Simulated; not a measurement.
YNiC2:

```
Y Ni C
1.0
     3.61052    0.00000    0.00000
     0.00000    2.24280    2.99123
     0.00000   -2.24280    2.99123
Y Ni C
1 1 2
Direct
  0.00000 0.00314 0.00314
  0.50000 0.61343 0.61343
  0.50000 0.15059 0.45584
  0.50000 0.45584 0.15059
```

The cell is a database's computed one.

```yaml
Program: an electronic-structure code
Task: relaxation of cell and atoms
Functional: BLYP
Dispersion: D4
Potentials_or_basis: built-in PAW
Cutoff: "420 eV (not typed: the program's choice for these potentials)"
k_mesh: 7 × 8 × 8
Occupations: fermi-dirac, width 0.05 eV
Spin: collinear spin, ferromagnetic start
Starting_moments: "[0.0, 1.0, 0.0, 0.0] μB"
```

At the start: volume 12.11 Å³/atom.

Q: Where does the relaxation end?

A: It ends after 9 steps and the volume is 12.15 Å³/atom (+0.3 %); space group Amm2 (No. 38, to 0.05 Å); moment 0.00 μB per cell.

Step by step:
| step | energy change (eV) | largest force (eV/Å) | volume (Å³) |
| --- | --- | --- | --- |
| 1 | 0.0000 | 0.2358 | 48.44 |
| 2 | -0.0053 | 0.1657 | 48.07 |
| 3 | -0.0075 | 0.1041 | 48.44 |
| 4 | -0.0078 | 0.0403 | 48.60 |
| 5 | -0.0078 | 0.0271 | 48.61 |
| 6 | -0.0079 | 0.0006 | 48.61 |
| 7 | -0.0083 | 0.0008 | 48.61 |
| 8 | -0.0083 | 0.0016 | 48.61 |
| 9 | -0.0083 | 0.0016 | 48.61 |

Final structure:
```
CELL_PARAMETERS angstrom
3.57474 0.00000 0.00000
0.00000 2.25406 3.01625
0.00000 -2.25406 3.01625
ATOMIC_POSITIONS crystal
Y 0.00000 0.00196 0.00196
Ni 0.50000 0.61453 0.61453
C 0.50000 0.15210 0.45441
C 0.50000 0.45441 0.15210
```

Caveat: the plane-wave basis is chosen anew once the cell has moved, so the energies of steps on either side of that aren't comparable; the PAW data sets come from PBE, with cores solved anew for the run's functional, which leaves a small shift of forces and pressure; the starting moments weren't kept.

Timing: the BLYP+D4 cell relaxation behind this (4 atoms in its input) needed 91 s on 2 threads of Intel Xeon 6975P-C (Granite Rapids), with a peak memory of 0.56 GiB. Command: `dft run input.yaml --threads 2 --pin off --max-ram 5632MiB --backend cpu --events-out ev --progress --plain --runs-dir out`. The host was shared, and the program was a development build.
